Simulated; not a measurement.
Runs of the program on LaGe2Pd2. It takes space group I4/mmm (No. 139, tetragonal). The conventional cell has a = 4.390 Å, b = 4.390 Å, c = 10.104 Å, α = 90.00°, β = 90.00°, γ = 90.00°. Around La (site symmetry 4/mmm) lie 8 Pd at 3.35 Å and 10 Ge at 3.35 to 3.80 Å. Around Pd (site symmetry -4m2) lie 4 Ge at 2.54 Å. Ge (site symmetry 4mm) is surrounded by 1 Ge at 2.51 Å and 4 Pd at 2.54 Å. The cell is a database's computed one.

| level | cutoff (eV) | gap on the mesh (eV) | pressure (GPa) | relaxed volume (Å³/atom) | largest force (eV/Å) |
| --- | --- | --- | --- | --- | --- |
| RPBE | 420 | none | 0.0 | (b) | - |
| BLYP | 420 | none | 0.0 | (a) | - |
| revPBE | 420 | none | 0.0 | 20.19 | - |
| r2SCAN | 500 | none | 0.0 | 19.47 | 0.01 |
| LDA | 420 | none | 0.0 | 18.48 | 0.01 |
| PBEsol | 420 | none | 0.0 | 18.95 | 0.01 |

Alike in all rows: task relaxation of cell and atoms; potentials or basis built-in PAW; no spin polarisation; cell relaxed; k mesh 9 × 9 × 9; smearing fermi-dirac 0.05 eV.

Problem. Estimate the missing entries.

Solution. (a) 21.10; (b) 20.33.

Caveats: the plane-wave basis is chosen anew once the cell has moved, so the energies of steps on either side of that aren't comparable; the PAW data sets come from PBE, with cores solved anew for the run's functional, which leaves a small shift of forces and pressure; the magnetic or orbital state may not be the lowest (some runs).

A k mesh can miss the band edges, and the runs leave out spin-orbit coupling on Ge, La, Pd.

A gap of «none» marks a metal or a gap under the smearing width.

Runs at the PBE level aren't shown here.

Wall times with 5 atoms in the input: LDA cell relaxation, 47 s; revPBE cell relaxation, 47 s; PBEsol cell relaxation, 52 s; BLYP cell relaxation, 56 s; RPBE cell relaxation, 57 s; r2SCAN cell relaxation, 60 s. They ran on 2 threads of Arm Neoverse V2. Launch command: `dft run input.yaml --threads 2 --pin off --max-ram 5632MiB --backend cpu --events-out ev --progress --plain --runs-dir out`. This isn't a like-for-like benchmark. The hosts were shared with other jobs. The program was a development build.
